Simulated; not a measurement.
# CaF2 (Fluorite): the effect of functional

Crystal: CaF2 (Fluorite).

```
Ca F
1.0
     0.00000    2.67525    2.67525
     2.67525    0.00000    2.67525
     2.67525    2.67525    0.00000
Ca F
1 2
Direct
  0.00000 0.00000 0.00000
  0.75000 0.75000 0.75000
  0.25000 0.25000 0.25000
```

The cell isn't the ideal one: volume scaled by 0.94.

Alike in all runs:

* Program: an electronic-structure code
* Task: single point
* Potentials or basis: all-electron LAPW, scalar-relativistic
* Basis error allowed: 0.002 eV/atom
* k mesh: 8 × 8 × 8
* Occupations: fermi-dirac, width 0.05 eV
* Spin: no spin polarisation

```tsv
functional	cutoff	gap on the mesh (eV)	pressure (GPa)
LDA	249 eV (chosen from the basis error)	7.28	-1.3
PBEsol	250 eV (chosen from the basis error)	?	?
r2SCAN	249 eV (chosen from the basis error)	8.33	4.9
```

Q: What does the run with functional PBEsol give?

A: gap on the mesh 7.47 eV; pressure 3.7 GPa.

A k mesh can miss the band edges.

Runs at the PBE level aren't shown here.

Wall-clock times with 3 atoms in the input: LDA single point, 2.7 s; PBEsol single point, 3 s; r2SCAN single point, 3.6 s. They ran on 2 threads of Arm Neoverse V2. This isn't a like-for-like benchmark. The hosts were shared, so the times are rough. The program was a development build.
